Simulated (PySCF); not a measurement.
# IrW (P-6m2) in PySCF: density of states with PBEsol

Aim: the density of states of IrW with PBEsol.

All numbers are computed with PySCF 2.14.0; they aren't measurements. Logs are shortened: lines on timing, memory, paths and dates and some standing lists are left out, and cuts for length are marked.

## 1. Starting point

It takes space group P-6m2 (No. 187, hexagonal). The conventional cell has a = 2.806 Å, b = 2.806 Å, c = 4.484 Å, α = 90.00°, β = 90.00°, γ = 120.00°. Ir (site symmetry -6m2) is surrounded by 6 W at 2.77 Å and 6 Ir at 2.81 Å. W (site symmetry -6m2) has 6 Ir at 2.77 Å and 6 W at 2.81 Å as nearest neighbours.

The cell comes from a database or a generator and needn't be the stable form of this composition.

## 2. Density of states, PBEsol

Input file run.py:

```python
import json
import numpy as np
from pyscf.pbc import gto, scf, dft, df

cell = gto.Cell()
cell.basis = {'Ir': 'DZVP-MOLOPT-SR-GTH-q17', 'W': 'DZVP-MOLOPT-SR-GTH-q14'}
cell.pseudo = {'Ir': 'GTH-PBE-q17', 'W': 'GTH-PBE-q14'}
cell.fromfile('IrW.xyz')
cell.ke_cutoff = 101  # hartree
cell.exp_to_discard = 0.02
cell.precision = 1e-08
cell.space_group_symmetry = True
cell.symmorphic = False
cell.max_memory = 5880  # MB
cell.verbose = 4
cell.build()

res = {}
kpts = cell.make_kpts([11, 11, 6], space_group_symmetry=True, time_reversal_symmetry=True)
cell.space_group_symmetry = False  # the mesh holds the operations; no search on the supercells of the integral code
mf = dft.KRKS(cell, kpts, xc='pbesol')
mf = mf.multigrid_numint()
mf = mf.smearing(sigma=0.00183747, method='fermi')  # hartree
mf.conv_tol = 1e-07
mf.max_cycle = 60

mf.kernel()
res.update(converged=bool(mf.converged), e_tot=mf.e_tot, nelec=cell.nelectron, nao=cell.nao, mesh=list(map(int, cell.mesh)), a=cell.lattice_vectors().tolist(), coords=cell.atom_coords().tolist(),
           mo_energy=[np.real(x).tolist() for x in mf.mo_energy], mo_occ=[np.real(x).tolist() for x in mf.mo_occ])
res.update(e_free=mf.e_free, e_zero=mf.e_zero)
res.update(kpts=kpts.kpts_scaled_ibz.tolist(), weights=kpts.weights_ibz.tolist())
res['parts'] = {k: float(np.real(v)) for k, v in mf.scf_summary.items() if np.isscalar(v)}
json.dump(res, open('results.json', 'w'))
if not mf.converged:
    raise SystemExit('SCF not converged')

print('levels (eV)')
for i, kp in enumerate(res['kpts'][:40]):
    print('k %7.4f %7.4f %7.4f  ' % tuple(kp), ' '.join('%.3f' % (x * 27.211386) for x in res['mo_energy'][i][:21]))

mf = mf.to_khf()  # unfold to the whole mesh
kpts = mf.kpts
# Mulliken populations
dm, s = np.asarray(mf.make_rdm1()), np.asarray(mf.get_ovlp())
sites = cell.aoslice_by_atom()[:, 2:]
tot = np.einsum('kij,kji->i', dm, s).real / len(kpts)
res['mulliken'] = [cell.atom_charge(i) - tot[a0:a1].sum() for i, (a0, a1) in enumerate(sites)]
print('Mulliken charges', np.round(res['mulliken'], 5))

# density of states, Gaussians of 0.15 eV
e = np.asarray(mf.mo_energy).real.reshape(1, -1) * 27.211386
ef = mf.get_fermi()
ef = np.max(ef) * 27.211386
x = np.arange(-15, 10.01, 0.1) + round(ef, 1)
dos = np.exp(-((x[:, None, None] - e) / 0.15) ** 2 / 2).sum(-1).T / (0.15 * np.sqrt(2 * np.pi) * len(kpts)) * 2
res.update(dos_e=x.tolist(), dos=dos.tolist())
for a, b in zip(x[::5], dos.T[::5]):
    print('%8.2f' % a, ' '.join('%9.4f' % y for y in b))

# density on a uniform mesh
grids = dft.gen_grid.UniformGrids(cell)
grids.mesh = [17, 17, 25]
grids.build()
ni = dft.numint.KNumInt()
rho = [ni.get_rho(cell, x, grids, kpts) for x in [dm]]
np.save('rho.npy', np.reshape(rho, (-1, *grids.mesh)))
res['done'] = True
json.dump(res, open('results.json', 'w'))
```

Input file IrW.xyz:

```xyz
2
Lattice="2.8060795107 0.0000000000 0.0000000000 -1.4030397553 2.4301361413 0.0000000000 0.0000000000 0.0000000000 4.4839460000" Properties=species:S:1:pos:R:3 pbc="T T T"
Ir     0.0000000000      0.0000000000      2.2419730000
W      1.4030397555      0.8100453804      0.0000000000
```

Potentials or basis: DZVP-MOLOPT-SR/GTH-PBE (potentials made for PBE).

The run is started by

```console
$ OMP_NUM_THREADS=4 python -u run.py > log
```

The program printed:

```text
pyscf/pbc/gto/cell.py:1403: UserWarning: Electron number 31 and spin 0 are not consistent in cell

  warnings.warn('Electron number %d and spin %d are not consistent '
Discarded 0 diffused primitive functions, 0 contracted functions
time reversal: True
k-points in IBZ                         weights
  0:  0.000000,  0.000000,  0.000000    1/726
  1:  0.000000,  0.000000,  0.500000    1/726
  2:  0.000000,  0.000000,  0.666667    2/726
  3:  0.000000,  0.000000,  0.833333    2/726
  4:  0.545455,  0.454545,  0.000000    6/726
  5:  0.545455,  0.454545,  0.500000    6/726
[... 56 lines left out ...]
 62:  0.909091,  0.909091,  0.666667    12/726
 63:  0.909091,  0.909091,  0.833333    12/726

******** <class 'pyscf.pbc.scf.smearing.SmearingKsymAdaptedKRKS'> ********
method = SmearingKsymAdaptedKRKS
initial guess = minao
damping factor = 0
level_shift factor = 0
DIIS = <class 'pyscf.scf.diis.CDIIS'>
diis_start_cycle = 1
diis_space = 8
diis_damp = 0
SCF conv_tol = 1e-07
SCF conv_tol_grad = None
SCF max_cycles = 60
direct_scf = True
direct_scf_tol = 1e-13

******** PBC SCF flags ********
N kpts (BZ) = 726
N kpts (IBZ) = 64
Exchange divergence treatment (exxdiv) = ewald
    madelung (= occupied orbital energy shift) = 0.053793640161709316
    Total energy shift due to Ewald probe charge = -1/2 * Nelec*madelung = -0.833801422506
DF object = <pyscf.pbc.df.fft.FFTDF object>
XC functionals = pbesol
small_rho_cutoff = 0
Uniform grid, mesh = [25 25 41]
Set gradient conv threshold to 0.000316228
nelec by numeric integration = 30.999999999999968
init E= -172.948424486837
    sigma = 0.00183747  Optimized mu = 0.944971642826  entropy = 0.162382134892
nelec by numeric integration = 30.999999999953083
    Total E(T) = -173.282531292245  Free energy = -173.282829664546  E0 = -173.282680478396
cycle= 1 E= -173.282531292245  delta_E= -0.334  |g|= 6.91  |ddm|= 54.3
    sigma = 0.00183747  Optimized mu = 0.848306052224  entropy = 0.413089612349
nelec by numeric integration = 30.9999999999986
    Total E(T) = -170.899991660918  Free energy = -170.900750700688  E0 = -170.900371180803
cycle= 2 E= -170.899991660918  delta_E= 2.38  |g|= 26.3  |ddm|= 64.2
    sigma = 0.00183747  Optimized mu = 0.845345093067  entropy = 0.274977719221
nelec by numeric integration = 30.99999999999935
    Total E(T) = -170.99698904049  Free energy = -170.9974943038  E0 = -170.997241672145
cycle= 3 E= -170.99698904049  delta_E= -0.097  |g|= 27.7  |ddm|= 44.8
    sigma = 0.00183747  Optimized mu = 0.846967212304  entropy = 0.186344859329
nelec by numeric integration = 30.999999999975934
    Total E(T) = -173.182054637166  Free energy = -173.182397040255  E0 = -173.182225838711
cycle= 4 E= -173.182054637166  delta_E= -2.19  |g|= 11.1  |ddm|= 17.8
    sigma = 0.00183747  Optimized mu = 0.857396164712  entropy = 0.217408355739
nelec by numeric integration = 30.999999999974044
    Total E(T) = -173.45385462371  Free energy = -173.454254105042  E0 = -173.454054364376
cycle= 5 E= -173.45385462371  delta_E= -0.272  |g|= 6.01  |ddm|= 8.48
    sigma = 0.00183747  Optimized mu = 0.858099912638  entropy = 0.238122502497
nelec by numeric integration = 30.9999999999789
    Total E(T) = -173.552044671678  Free energy = -173.552482214633  E0 = -173.552263443155
cycle= 6 E= -173.552044671678  delta_E= -0.0982  |g|= 2.09  |ddm|= 5.12
    sigma = 0.00183747  Optimized mu = 0.858894789753  entropy = 0.215720956883
nelec by numeric integration = 30.999999999988635
    Total E(T) = -173.562509601435  Free energy = -173.562905982222  E0 = -173.562707791829
cycle= 7 E= -173.562509601435  delta_E= -0.0105  |g|= 1.03  |ddm|= 6.46
    sigma = 0.00183747  Optimized mu = 0.857869246728  entropy = 0.24631136997
nelec by numeric integration = 30.99999999998492
    Total E(T) = -173.565987155626  Free energy = -173.566439745379  E0 = -173.566213450502
cycle= 8 E= -173.565987155626  delta_E= -0.00348  |g|= 0.0441  |ddm|= 3.03
    sigma = 0.00183747  Optimized mu = 0.857835524689  entropy = 0.246344893512
nelec by numeric integration = 30.9999999999853
    Total E(T) = -173.56599147323  Free energy = -173.566444124581  E0 = -173.566217798906
cycle= 9 E= -173.56599147323  delta_E= -4.32e-06  |g|= 0.0285  |ddm|= 0.231
    sigma = 0.00183747  Optimized mu = 0.857844237095  entropy = 0.246363284954
nelec by numeric integration = 30.999999999985175
    Total E(T) = -173.565994184956  Free energy = -173.566446870101  E0 = -173.566220527529
cycle= 10 E= -173.565994184956  delta_E= -2.71e-06  |g|= 0.00394  |ddm|= 0.0717
    sigma = 0.00183747  Optimized mu = 0.8578445487  entropy = 0.246365572091
nelec by numeric integration = 30.999999999985157
    Total E(T) = -173.565994232707  Free energy = -173.566446922055  E0 = -173.566220577381
cycle= 11 E= -173.565994232707  delta_E= -4.78e-08  |g|= 7.5e-05  |ddm|= 0.0106
    sigma = 0.00183747  Optimized mu = 0.857843014394  entropy = 0.246372856579
nelec by numeric integration = 30.999999999985157
    Total E(T) = -173.565994219313  Free energy = -173.566446922046  E0 = -173.56622057068
Extra cycle  E= -173.565994219313  delta_E= 1.34e-08  |g|= 0.000103  |ddm|= 0.000836
converged SCF energy = -173.565994219313
levels (eV)
k  0.0000  0.0000  0.0000   -68.850 -50.244 -27.086 -26.826 -26.826 -15.089 -14.399 -14.399 13.314 16.529 20.361 20.361 21.355 22.016 22.016 23.067 23.067 23.570 26.641 26.641 32.350
k  0.0000  0.0000  0.5000   -68.850 -50.244 -27.074 -26.825 -26.825 -15.133 -14.400 -14.400 15.310 16.039 19.723 20.174 20.174 21.383 21.419 21.419 24.380 24.380 26.537 26.537 37.585
k  0.0000  0.0000  0.6667   -68.850 -50.244 -27.077 -26.826 -26.825 -15.122 -14.400 -14.400 14.493 16.451 20.207 20.207 20.240 21.555 21.555 21.728 24.015 24.015 26.637 26.637 36.462
k  0.0000  0.0000  0.8333   -68.850 -50.244 -27.083 -26.826 -26.825 -15.100 -14.399 -14.399 13.633 16.553 20.299 20.299 21.067 21.846 21.846 22.773 23.380 23.380 26.676 26.676 33.735
k  0.5455  0.4545  0.0000   -68.824 -50.156 -27.235 -27.022 -26.927 -15.412 -14.968 -14.637 16.834 17.554 17.843 20.539 20.822 21.624 22.215 24.213 26.945 27.141 28.587 30.770 32.327
k  0.5455  0.4545  0.5000   -68.824 -50.156 -27.238 -27.023 -26.927 -15.400 -14.961 -14.640 16.704 16.969 18.555 19.511 21.626 22.770 23.918 24.206 24.901 26.217 27.655 28.652 31.953
[... 32 lines left out ...]
k  0.8182  0.8182  0.6667   -68.831 -50.181 -27.097 -27.038 -26.927 -15.068 -15.007 -14.644 16.912 18.104 18.811 19.254 20.738 20.983 21.821 22.963 24.768 25.584 27.318 28.214 35.250
k  0.8182  0.8182  0.8333   -68.831 -50.181 -27.096 -27.039 -26.927 -15.072 -15.004 -14.644 16.545 18.453 18.769 18.933 20.598 21.566 21.838 23.151 23.976 26.180 27.106 30.294 33.707
Mulliken charges [-0.15067  0.15067]

WARN: Occupied band above Fermi level:
k=1, mo_e=[-2.530199 -1.846433 -0.995268 -0.985823 -0.985819 -0.554926 -0.529157
 -0.529156  0.501017  0.608319  0.745964  0.745964  0.774183  0.802843
  0.802843  0.836906  0.859185  0.859185  0.980307  0.980307  1.239749
  1.401679  1.502984  1.579006  1.617043  1.617044  1.826028  1.826029
  1.850921  1.850923  2.106337  2.146115  2.146116  2.184719  2.327186
  2.327191  2.510817  2.510823  2.555214  2.607089  2.60709   2.608012
  2.656661  2.677577  2.711124  2.711126  3.034249  3.03425   3.526523
  3.526524  5.335067  7.927806], mo_occ=[2.       2.       2.       2.       2.       2.       2.       2.
 2.       2.       2.       2.       2.       2.       2.       1.999977
 0.650224 0.650216 0.       0.       0.       0.       0.       0.
 0.       0.       0.       0.       0.       0.       0.       0.
 0.       0.       0.       0.       0.       0.       0.       0.
 0.       0.       0.       0.       0.       0.       0.       0.
 0.       0.       0.       0.      ]

WARN: Occupied band above Fermi level:
k=5, mo_e=[-2.530199 -1.846433 -0.995268 -0.985823 -0.985819 -0.554926 -0.529157
 -0.529156  0.501017  0.608319  0.745964  0.745964  0.774183  0.802843
  0.802843  0.836906  0.859185  0.859185  0.980307  0.980307  1.239749
  1.401679  1.502984  1.579006  1.617043  1.617044  1.826028  1.826029
  1.850921  1.850923  2.106337  2.146115  2.146116  2.184719  2.327186
  2.327191  2.510817  2.510823  2.555214  2.607089  2.60709   2.608012
  2.656661  2.677577  2.711124  2.711126  3.034249  3.03425   3.526523
  3.526524  5.335067  7.927806], mo_occ=[2.       2.       2.       2.       2.       2.       2.       2.
 2.       2.       2.       2.       2.       2.       2.       1.999977
 0.650224 0.650216 0.       0.       0.       0.       0.       0.
 0.       0.       0.       0.       0.       0.       0.       0.
 0.       0.       0.       0.       0.       0.       0.       0.
 0.       0.       0.       0.       0.       0.       0.       0.
 0.       0.       0.       0.      ]

WARN: Occupied band above Fermi level:
k=73, mo_e=[-2.529974 -1.845695 -0.994757 -0.989277 -0.986763 -0.553804 -0.537904
 -0.531406  0.533452  0.637264  0.721943  0.745801  0.771463  0.778139
  0.798     0.827034  0.857258  0.887153  0.981532  1.033248  1.23845
  1.457502  1.520284  1.54723   1.549864  1.637077  1.719481  1.762062
  1.854216  1.907694  2.011414  2.082309  2.109849  2.150231  2.23215
  2.281883  2.313663  2.354692  2.41776   2.514394  2.639262  2.707456
  2.770923  2.814229  2.93099   3.049453  3.075078  3.150992  3.313855
  3.538794  5.356574  8.721968], mo_occ=[2.       2.       2.       2.       2.       2.       2.       2.
 2.       2.       2.       2.       2.       2.       2.       2.
 1.157945 0.       0.       0.       0.       0.       0.       0.
 0.       0.       0.       0.       0.       0.       0.       0.
 0.       0.       0.       0.       0.       0.       0.       0.
 0.       0.       0.       0.       0.       0.       0.       0.
 0.       0.       0.       0.      ]

WARN: Occupied band above Fermi level:
k=77, mo_e=[-2.529974 -1.845695 -0.994757 -0.989277 -0.986763 -0.553804 -0.537904
 -0.531406  0.533452  0.637264  0.721943  0.745801  0.771463  0.778139
  0.798     0.827034  0.857258  0.887153  0.981532  1.033248  1.23845
  1.457502  1.520284  1.54723   1.549864  1.637077  1.719481  1.762062
  1.854216  1.907694  2.011414  2.082309  2.109849  2.150231  2.23215
  2.281883  2.313663  2.354692  2.41776   2.514394  2.639262  2.707456
  2.770923  2.814229  2.93099   3.049453  3.075078  3.150992  3.313855
  3.538794  5.356574  8.721968], mo_occ=[2.       2.       2.       2.       2.       2.       2.       2.
 2.       2.       2.       2.       2.       2.       2.       2.
 1.157945 0.       0.       0.       0.       0.       0.       0.
 0.       0.       0.       0.       0.       0.       0.       0.
 0.       0.       0.       0.       0.       0.       0.       0.
 0.       0.       0.       0.       0.       0.       0.       0.
 0.       0.       0.       0.      ]

WARN: Occupied band above Fermi level:
k=121, mo_e=[-2.529974 -1.845695 -0.994757 -0.989277 -0.986763 -0.553804 -0.537904
 -0.531406  0.533452  0.637264  0.721943  0.745801  0.771463  0.778139
  0.798     0.827034  0.857258  0.887153  0.981532  1.033248  1.23845
  1.457502  1.520284  1.54723   1.549864  1.637077  1.719481  1.762062
  1.854216  1.907694  2.011414  2.082309  2.109849  2.150231  2.23215
  2.281883  2.313663  2.354692  2.41776   2.514394  2.639262  2.707456
  2.770923  2.814229  2.93099   3.049453  3.075078  3.150992  3.313855
  3.538794  5.356574  8.721968], mo_occ=[2.       2.       2.       2.       2.       2.       2.       2.
 2.       2.       2.       2.       2.       2.       2.       2.
 1.157945 0.       0.       0.       0.       0.       0.       0.
 0.       0.       0.       0.       0.       0.       0.       0.
 0.       0.       0.       0.       0.       0.       0.       0.
 0.       0.       0.       0.       0.       0.       0.       0.
 0.       0.       0.       0.      ]
[... 145 lines left out ...]
    8.30    0.0000
    8.80    0.0000
    9.30    0.0000
    9.80    0.0000
   10.30    0.0000
   10.80    0.0000
[... 43 lines left out ...]
   32.80    0.6510
   33.30    0.6719
```

Run time: 39 min. Hardware: 4 threads of Intel Xeon at 2.50GHz (Skylake/Cascade Lake), shared host; peak memory 5.5 GiB.

What came out:

| Item | Value |
| --- | --- |
| Free energy | -4722.9836 eV |
| Band gap on the k mesh | none (metal or under the smearing width) |
| Mulliken charges | Ir -0.15; W +0.15 e |

States per cell in windows of 1 eV (zero at the Fermi level; states under -8 eV left out):
```csv
from (eV),total
-8.0,0.34
-7.0,1.36
-6.0,2.06
-5.0,2.05
-4.0,2.42
-3.0,2.24
-2.0,2.61
-1.0,1.64
0.0,1.40
1.0,1.42
2.0,1.75
3.0,1.70
4.0,0.68
5.0,0.91
6.0,0.53
7.0,0.46
```

Caveat: Mulliken charges move with the basis; the basis of atomic orbitals isn't converged, which shifts pressures, moduli and gaps. Spin-orbit coupling is left out, which matters for the levels of Ir, W.
